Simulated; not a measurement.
Crystal: TiTe2.

```
Te Ti
1.0
     3.77700    0.00000    0.00000
    -1.88850    3.27098    0.00000
     0.00000    0.00000    6.49800
Te Ti
2 1
Direct
  0.33333 0.66667 0.73720
  0.66667 0.33333 0.26280
  0.00000 0.00000 0.00000
```

```yaml
Program: an electronic-structure code
Task: relaxation of cell and atoms
Functional: BLYP
Potentials_or_basis: built-in PAW
Cutoff: "420 eV (not typed: the program's choice for these potentials)"
k_mesh: 8 × 8 × 4
Occupations: fermi-dirac, width 0.05 eV
Spin: no spin polarisation
```

At the start: volume 26.76 Å³/atom.

Q: How do energy, volume and symmetry change on relaxing?

A: It ends after 23 steps and the volume is 44.01 Å³/atom (+64.5 %); space group P-3m1 (No. 164, to 0.05 Å).

Step by step:
| step | energy change (eV) | largest force (eV/Å) | volume (Å³) |
| --- | --- | --- | --- |
| 1 | 0.0000 | 0.0383 | 80.28 |
| 2 | -0.1692 | 0.0668 | 92.17 |
| 3 | -0.1877 | 0.0114 | 93.76 |
| 4 | -0.2010 | 0.0655 | 96.78 |
| 5 | -0.2023 | 0.0188 | 98.96 |
| 6 | -0.2029 | 0.0056 | 98.37 |
| 7 | -0.2163 | 0.0041 | 98.37 |
| 8 | -0.2234 | 0.0118 | 100.93 |
| 9 | -0.2308 | 0.0259 | 104.98 |
| 10 | -0.2337 | 0.0007 | 109.04 |
| 11 | -0.2336 | 0.0015 | 110.08 |
| 12 | -0.2389 | 0.0015 | 110.08 |
| 13 | -0.2413 | 0.0042 | 112.64 |
| 14 | -0.2438 | 0.0402 | 116.93 |
| 15 | -0.2438 | 0.0830 | 121.16 |
| 16 | -0.2447 | 0.0081 | 121.39 |
| 17 | -0.2481 | 0.0082 | 121.39 |
| 18 | -0.2490 | 0.0002 | 123.51 |
| 19 | -0.2499 | 0.0133 | 126.67 |
| 20 | -0.2503 | 0.0248 | 130.87 |
| 21 | -0.2501 | 0.0069 | 132.59 |
| 22 | -0.2502 | 0.0051 | 132.04 |
| 23 | -0.2525 | 0.0051 | 132.04 |

Final structure:
```xyz
3
Lattice="3.9122 0.0000 0.0000 -1.9561 3.3880 0.0000 0.0000 0.0000 9.9619" Properties=species:S:1:pos:R:3 pbc="T T T"
Te    0.0000    2.2587    8.2579
Te    1.9561    1.1293    1.7039
Ti    0.0000    0.0000    0.0000
```

Caveat: the volume moved by over 15 %; the plane-wave basis is chosen anew once the cell has moved, so the energies of steps on either side of that aren't comparable; this functional lacks dispersion, which binds the layers, so the pressure and a relaxed spacing across them are unreliable, and here the layers came unbound; the volume moved by +64 % from the deposited cell, more than functionals usually miss; the PAW data sets come from PBE, with cores solved anew for the run's functional, which leaves a small shift of forces and pressure.

Cost: the BLYP cell relaxation behind this (3 atoms in its input) took 34 s on 2 threads of Intel Xeon 6975P-C (Granite Rapids), with a peak memory of 0.62 GiB. Command: `dft run input.yaml --threads 2 --pin off --max-ram 5632MiB --backend cpu --events-out ev --progress --plain --runs-dir out`. The host was shared, and the program was a development build.
